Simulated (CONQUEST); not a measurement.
Runs of CONQUEST 1.3 on ZrSiTe. It takes space group P4/nmm (No. 129, tetragonal). The conventional cell has a = 3.690 Å, b = 3.690 Å, c = 9.560 Å, α = 90.00°, β = 90.00°, γ = 90.00°. Te (site symmetry 4mm) is surrounded by 4 Zr at 2.89 Å. Zr (site symmetry 4mm) is surrounded by 4 Si at 2.87 Å and 4 Te at 2.89 Å. Si (site symmetry -4m2) has 4 Si at 2.61 Å and 4 Zr at 2.87 Å as nearest neighbours. 

| task | level | potentials or basis | spin | cell | k mesh | smearing | other keys | gap on the mesh (eV) | pressure (GPa) | largest force (eV/Å) |
| --- | --- | --- | --- | --- | --- | --- | --- | --- | --- | --- |
| single point | PBEsol | PseudoDojo NC PBEsol, DZP, grid cutoff 120 Ha | off | as given | 7 × 7 × 3 | fermi-dirac 0.05 eV | - | none | -1.3 | 1.11 |
| single point | revPBE+D2 | PseudoDojo NC PBE, DZP, grid cutoff 100 Ha | off | volume scaled by 1.15 | 5 × 5 × 2 | methfessel-paxton of order 1 0.2 eV | - | none | -10.0 | 1.29 |
| single point | PBEsol | PseudoDojo NC PBEsol, SZP, grid cutoff 250 Ha | off | as given | 7 × 7 × 3 | methfessel-paxton of order 2 0.2 eV | Diag.GammaCentred = F; SC.LinearMixingFactor = 0.3 | none | 0.4 | 1.08 |
| single point | BLYP | PseudoDojo NC PBEsol, SZ, grid cutoff 100 Ha | collinear, antiferromagnetic start | as given | 5 × 5 × 2 | methfessel-paxton of order 1 0.1 eV | - | none | (b) | (a) |

Task: Fill in the values left out.

Result: (a) 1.24; (b) 12.2.

Caveats: the basis of atomic orbitals isn't converged, which shifts pressures, moduli and gaps; forces of over 1 eV/Å show positions far from the minimum, so gaps and moduli don't describe the material at rest (some runs); the potentials were made for another functional, which shifts forces and pressure (some runs); the atomic basis is small (some runs); pairwise dispersion overbinds metals, which lowers pressure and volume (some runs).

A k mesh can miss the band edges, and the runs leave out spin-orbit coupling on Te, Zr.

A gap of «none» marks a metal or a gap under the smearing width.

Runs at the PBE level aren't shown here.

Wall time of the runs: BLYP single point, 26 s; revPBE+D2 single point, 49 s; PBEsol single point (2 runs), 1.7 min each. They ran on one thread of Intel Xeon 6975P-C (Granite Rapids) or Intel Xeon Platinum 8488C (Sapphire Rapids). Launch command: `OMP_NUM_THREADS=1 Conquest`. Each time covers all that its run computed. The hosts were shared with other jobs, which can slow a run.
